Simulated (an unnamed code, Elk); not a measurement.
# Where the states of EuN lie

```
Eu N
1.0
     0.00000    2.53470    2.53470
     2.53470    0.00000    2.53470
     2.53470    2.53470    0.00000
Eu N
1 1
Cartesian
  0.0000 0.0000 0.0000
  2.5347 2.5347 2.5347
```

The conventional cell has a = 5.069 Å, b = 5.069 Å, c = 5.069 Å, α = 90.00°, β = 90.00°, γ = 90.00°. Eu (atom 1) has 6 N at 2.53 Å as nearest neighbours. N (atom 2) is surrounded by 6 Eu at 2.53 Å.

The cell is the one relaxed in the Materials Project (mp-20340), not relaxed further here; entries there can be hypothetical.

Semilocal functionals without a Hubbard term describe localised f shells poorly; where the shell is localised, the real material differs.

Runs of this kind can end on a higher state of the open shell or of the magnetic order, so this needn't be the ground state of the method.

No spin–orbit coupling, which matters for the heavy atoms here.

Level of theory: DFT, PBE, all-electron APW+lo, Dirac cores, scalar-relativistic bands in Elk 11.2.3 with local patches.

Numerical set-up: a Γ-centred 10×10×10 k mesh, Fermi–Dirac smearing of 0.0272 eV, R·Kmax = 8 on the mean sphere radius, lmax = 10, spin-polarised from start moments Eu1 up, N2 down, ending with a cell moment of 6.00 μB; the unnamed code's LAPW agrees with Elk's plain run of this crystal in finding no gap and within 0.2 μB a magnetic atom in the moment (where the two part, Elk's levels and gaps are left out).

Task: Which of the resolved shells contributes most within 0.3 eV of the Fermi level?

Result: Eu f, with 84 % of all states there; N p follows with 6 %.

Task: Where is the centre of the filled Eu f states between -15 eV and the top of the filled states?

Result: -0.50 eV from the Fermi level.

Task: Tabulate the density of states.

Result: States per eV and cell, averaged over 0.4 eV, from -3.6 to 3.9 eV, with energies (bin centres) from the Fermi level; empty bins are left out. The partial columns, the largest 3 alone, are parts inside the muffin-tin spheres by angular momentum, or the part between the spheres (interstitial), summed over atoms of an element and both spins.
```csv
E (eV),spin-up,spin-down,Eu f,N p,interstitial
-3.5,0.02,0.01,0.00,0.01,0.01
-3.1,0.16,0.14,0.00,0.11,0.13
-2.7,0.52,0.50,0.03,0.39,0.43
-2.3,0.79,0.79,0.07,0.64,0.62
-2.0,0.79,1.00,0.11,0.79,0.62
-1.6,1.85,1.49,0.40,1.48,0.98
-1.2,2.74,1.84,0.88,1.92,1.25
-0.8,2.51,1.69,1.87,1.23,0.79
-0.4,9.36,0.33,8.94,0.28,0.34
0.0,5.25,0.00,4.59,0.24,0.26
0.4,1.30,0.00,0.79,0.23,0.17
0.7,0.53,0.00,0.26,0.14,0.08
1.1,0.13,0.00,0.05,0.04,0.02
1.5,0.08,0.04,0.02,0.02,0.05
1.9,0.12,0.12,0.03,0.03,0.10
2.3,0.17,0.21,0.05,0.04,0.16
2.7,0.22,0.34,0.11,0.05,0.22
3.1,0.29,0.70,0.33,0.06,0.32
3.4,0.38,1.04,0.68,0.08,0.37
3.8,0.45,4.72,4.37,0.09,0.41
```

Wall times with 2 atoms in the input: unnamed code, 52 s, on one thread (processor not recorded). Time covers all that its run computed. The unnamed code was a development build.
